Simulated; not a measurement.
**SiO2: the band gap up the ladder of functionals**

An exercise on one series of results from a longer session: the logs are not shown, and one member is left open.

Program: an electronic-structure code. PAW datasets, plane waves. The values are computed, spin-unpolarised, and not measurements.

### Starting point

The cell was relaxed beforehand with r2SCAN.

The symmetry is P3_221 (No. 154, trigonal); a = 4.920 Å, c = 5.415 Å in the conventional setting, 12.61 Å³ an atom. Si has 4 O at 1.61–1.62 Å; O has 2 Si at 1.61–1.62 Å.

The structure in full:

```xyz
9
Lattice="4.9197 0.0000 0.0000 -2.4598 4.2606 0.0000 0.0000 0.0000 5.4154" Properties=species:S:1:pos:R:3 pbc="T T T"
Si    2.3068    0.0000    3.6102
Si   -1.1534    1.9978    1.8051
Si    1.3064    2.2628    0.0000
O     1.3704    1.1468    4.2481
O     3.2414    0.6134    2.4430
O     2.7678    2.5004    0.6378
O     0.3079    1.7602    1.1673
O    -1.0895    3.1138    2.9724
O     0.7815    3.6472    4.7775
```

The first run:

input.yaml reads:

```yaml
crystal:
  lattice:
    - [4.9196965017, 0.0, 0.0]
    - [-2.4598482508, 4.2605821493, 0.0]
    - [0.0, 0.0, 5.4153566775]
  atoms:
    - { symbol: Si, position: [0.4688961018, 0.0, 0.6666666667] }
    - { symbol: Si, position: [0.0, 0.4688961018, 0.3333333333] }
    - { symbol: Si, position: [0.5311038982, 0.5311038982, 0.0] }
    - { symbol: O, position: [0.413129327, 0.2691535738, 0.7844520157] }
    - { symbol: O, position: [0.7308464262, 0.1439757532, 0.4511186823] }
    - { symbol: O, position: [0.8560242468, 0.586870673, 0.117785349] }
    - { symbol: O, position: [0.2691535738, 0.413129327, 0.2155479843] }
    - { symbol: O, position: [0.1439757532, 0.7308464262, 0.5488813177] }
    - { symbol: O, position: [0.586870673, 0.8560242468, 0.882214651] }
kpoints:
  mp_grid: { grid: [6, 6, 6] }
  band_path:
    path:
      - [[0.0, 0.0, 0.0], [0.5, 6.165616685165e-17, -2.173265660568e-34], [0.3333333333333, 0.3333333333333, -4.152817716984e-34], [0.0, 0.0, 0.0], [-1.525869437402e-52, 1.043196330547e-50, 0.5], [0.5, 6.165616685165e-17, 0.5], [0.3333333333333, 0.3333333333333, 0.5], [-1.525869437402e-52, 1.043196330547e-50, 0.5]]
      - [[0.5, 6.165616685165e-17, 0.5], [0.5, 6.165616685165e-17, -2.173265660568e-34]]
      - [[0.3333333333333, 0.3333333333333, 0.5], [0.3333333333333, 0.3333333333333, -4.152817716984e-34]]
    npoints: 10
hamiltonian:
  xc: pbe
scf:
  occupations: { method: fermi_dirac, width: 0.02 }
  n_extra_bands: 6
output:
  forces: true
  stress: true
  eigenvalues: true
```

On the command line:

```bash
> dft run input.yaml --threads 4 --pin off --max-ram 7372MiB --backend cpu --events-out ev --progress --plain --runs-dir out
```

Among the steps run: PBE bands along the symmetry lines; r2SCAN; HSE06; Single point with PBE0; Single point with LDA; DDH-PBE0 at the same geometry; Single point with LC-ωPBE.

One table of the session follows, with a row left open; its other results are not shown here.

```
   level  gap (eV)
     PBE      5.95
  r2SCAN      6.60
   HSE06      7.78
    PBE0      8.55
     LDA         ?
DDH-PBE0     10.18
 LC-ωPBE     13.56
```

Q: Estimate the row for LDA from the others.

The run gave: gap (eV): 5.70. In the column «gap (eV)» it is the lowest.

Meshes: PBE 6×6×6, r2SCAN 6×6×6, HSE06 6×6×4, PBE0 6×6×4, LDA 6×6×6, DDH-PBE0 6×6×4, LC-ωPBE 6×6×4.

PBE reaches 76 % of the HSE06 value, and r2SCAN 85 %. PBE0 lies 0.76 eV above HSE06, which differs from it by screening the long-range exchange.

Limits of these values: Warnings in the runs' records: stress exchange threshold loose, stress scf threshold loose.

Time and hardware: 7 timed runs behind this (inputs of 9 atoms) took 2.7 s to 2.3 min of wall time each (median 59 s), on 4 threads of Intel Xeon Platinum 8488C (Sapphire Rapids). For example: LDA single point, 2.7 s; PBE band structure, 4.7 s; r2SCAN single point, 5.1 s; LC-wPBE single point, 59 s; PBE0 single point, 1.7 min; HSE06 single point, 2.1 min. The times give a sense of scale, and aren't a controlled comparison. The hosts were shared, so the times are rough. The program was a development build.
